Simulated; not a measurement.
**Stress against strain in WC**

```yaml
crystal:
  lattice:
    - [2.90050, 0.00000, 0.00000]
    - [-1.45025, 2.51191, 0.00000]
    - [0.00000, 0.00000, 2.82900]
  atoms:
    - { symbol: W, position: [0.00000, 0.00000, 0.00000] }
    - { symbol: C, position: [0.66667, 0.33333, 0.50000] }
```

Atom numbers follow the list: W1, C2.

The geometry is COD entry 2102244, unchecked; take it as a test cell.

Spin–orbit coupling is left out, though it moves levels of the heavy atoms by tenths of an eV or more.

These are results of an electronic-structure code, DFT, PBE, all-electron LAPW, scalar-relativistic, not measurements.

Settings: a Γ-centred 13×13×12 k mesh, Fermi–Dirac smearing of 0.05 eV, basis error target 1 meV/atom, no spin polarisation.

The strain is applied along the Cartesian axes of the cell as listed (the other components stay zero). Fractional coordinates are held (clamped ions).

σ is the change of stress from the unstrained cell, whose pressure is 8.47 GPa (positive in compression); in σ tension is positive, so slopes are stress–strain coefficients at that pressure. In a metal the k mesh adds noise.

Only quantities that a quadratic follows smoothly over the whole series are listed; rougher ones are left out.

```tsv
εzz	σzz (GPa)	σxx (GPa)
-0.0300	-33.38	-6.28
-0.0200	-21.50	-4.03
-0.0100	-10.35	-1.96
0.0000	0.00	0.00
0.0100	9.58	1.87
0.0300	27.01	5.23
```

Task: Fit the series and read off the stiffness at zero strain.

Result: Least-squares fits y = p0 + p1 x + p2 x² to the rows give σzz (GPa): p1 = 1010, p2 = -3500; σxx (GPa): p1 = 192, p2 = -590. So C33 = 1005 GPa and C13 = 192 GPa, for these axes.

Task: One run, at εzz = 0.0200, is withheld. Predict its row.

Result: The fits give 18.68, 3.61; the run gave 18.54, 3.62.

Timing: 7 timed runs behind this (inputs of 2 atoms) took 27 to 65 s of wall time each (median 28 s), on one thread of Arm Neoverse V1 or Intel Xeon 6975P-C (Granite Rapids). Launch command of the longest: `dft run input.yaml --threads 1 --pin off --max-ram 2048MiB --backend cpu --events-out ev --progress --plain --runs-dir out`. The hosts were shared, so the times are rough. The program was a development build.
